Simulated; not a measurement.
Input and command of a plane-wave DFT calculation:

```yaml
crystal:
  lattice:
    - [9.258644471, 0.0, 0.0]
    - [-4.6293222355, 8.0182213165, 0.0]
    - [0.0, 0.0, 25.6141822216]
  atoms:
    - { symbol: Sb, position: [0.5, 0.0, 0.312326973] }
    - { symbol: Sb, position: [0.5, 0.5, 0.312326973] }
    - { symbol: Sb, position: [0.0, 0.0, 0.312326973] }
    - { symbol: Sb, position: [0.0, 0.5, 0.312326973] }
    - { symbol: In, position: [0.1666666667, 0.8333333333, 0.3492188963] }
    - { symbol: In, position: [0.1666666667, 0.3333333333, 0.3492188963] }
    - { symbol: In, position: [0.6666666667, 0.8333333333, 0.3492188963] }
    - { symbol: In, position: [0.6666666667, 0.3333333333, 0.3492188963] }
    - { symbol: Sb, position: [0.6666666667, 0.8333333333, 0.4663747225] }
    - { symbol: Sb, position: [0.6666666667, 0.3333333333, 0.4663747225] }
    - { symbol: Sb, position: [0.1666666667, 0.8333333333, 0.4663747225] }
    - { symbol: Sb, position: [0.1666666667, 0.3333333333, 0.4663747225] }
    - { symbol: In, position: [0.3333333333, 0.6666666667, 0.4963929066] }
    - { symbol: In, position: [0.3333333333, 0.1666666667, 0.4963929066] }
    - { symbol: In, position: [0.8333333333, 0.6666666667, 0.4963929066] }
    - { symbol: In, position: [0.8333333333, 0.1666666667, 0.4963929066] }
    - { symbol: Cl, position: [0.5966777582, 0.9120715556, 0.6772224158] }
    - { symbol: C, position: [0.4431781812, 0.6978701298, 0.6708587537] }
    - { symbol: Cl, position: [0.3009719032, 0.6376142544, 0.7239777636] }
    - { symbol: Cl, position: [0.3333333333, 0.6666666667, 0.6111730692] }
    - { symbol: Cl, position: [0.5417095301, 0.5751012916, 0.6710656703] }
basis:
  ecutwfc: 420
kpoints:
  mp_grid: { grid: [3, 3, 1] }
hamiltonian:
  xc: pbe
  dispersion: d3bj
scf:
  occupations: { method: gaussian, width: 0.1 }
output:
  forces: true
  eigenvalues: true
relax:
  adjacent_minimum: "off"
  f_tol: 0.04
  max_steps: 100
  constraints: [{ sites: [0, 1, 2, 3, 4, 5, 6, 7] }]
efield:
  axis: 3
  dipole_correction: true
  ramp_width: 0.04
```

```bash
dft run input.yaml --threads 4 --pin off --max-ram 10240MiB --backend cpu --events-out ev --progress --plain --runs-dir out
```

Processor: Intel(R) Xeon(R) Platinum 8488C (Sapphire Rapids), 4 threads, on a host shared with other jobs.

Question: Estimate time, memory and problem size.

Answer: About 15 min on 4 threads of Intel(R) Xeon(R) Platinum 8488C (Sapphire Rapids), with other jobs on the host, peak memory 5.6 GiB. It solves 154 bands at 5 k points (the mesh reduced by symmetry) with about 37225 plane waves, in 187 SCF iterations over 26 ionic steps.
